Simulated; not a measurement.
Runs of the program on CrAgS2. The structure is trigonal, space group R3m (No. 160). The conventional cell has a = 3.497 Å, b = 3.497 Å, c = 20.481 Å, α = 90.00°, β = 90.00°, γ = 120.00°. Around Ag (site symmetry 3m) lie 4 S at 2.36 to 2.71 Å. Cr (site symmetry 3m) has 6 S at 2.39 to 2.45 Å as nearest neighbours. S (site symmetry 3m) has 3 Cr at 2.45 Å and 3 Ag at 2.71 Å as nearest neighbours. S (site symmetry 3m) is surrounded by 1 Ag at 2.36 Å and 3 Cr at 2.39 Å.

```csv
potentials or basis,cutoff (eV),basis error allowed,gap on the mesh (eV),pressure (GPa),moment (μB),largest force (eV/Å)
"all-electron LAPW, inner shells corrected to Dirac's equation",265,0.002 eV/atom,0.64,-3.7,3.00,0.58
"all-electron LAPW, non-relativistic",266,0.002 eV/atom,(a),-1.6,3.00,0.96
"all-electron LAPW, scalar-relativistic",265,0.002 eV/atom,0.64,-3.7,3.00,0.58
all-electron PAW datasets made for the crystal,300,-,0.64,-3.7,3.00,0.58
```

Alike in all rows: task band structure; level PBEsol; spin collinear, ferromagnetic start; cell as given; k mesh 9 × 9 × 9; smearing fermi-dirac 0.05 eV.

Problem. Fill in the values left out.

Solution. (a) 0.73.

Caveats: a cell with one magnetic atom can't hold antiferromagnetic order, which such compounds often take; relativity is left out, which matters for the heavier elements (some runs).

A k mesh can miss the band edges, and the runs leave out spin-orbit coupling on Ag.

The runs don't all hold the same shells in valence.

Cost: 4 timed runs behind this (PBEsol band structure; inputs of 4 atoms) took 1.7 to 2 min of wall time each, on 4 threads of Intel Xeon at 2.5 GHz (Skylake/Cascade Lake). Launch command: `dft run input.yaml --threads 4 --pin off --max-ram 12288MiB --backend cpu --events-out ev --progress --plain --runs-dir out`. The hosts were shared, so the times are rough. The program was a development build.
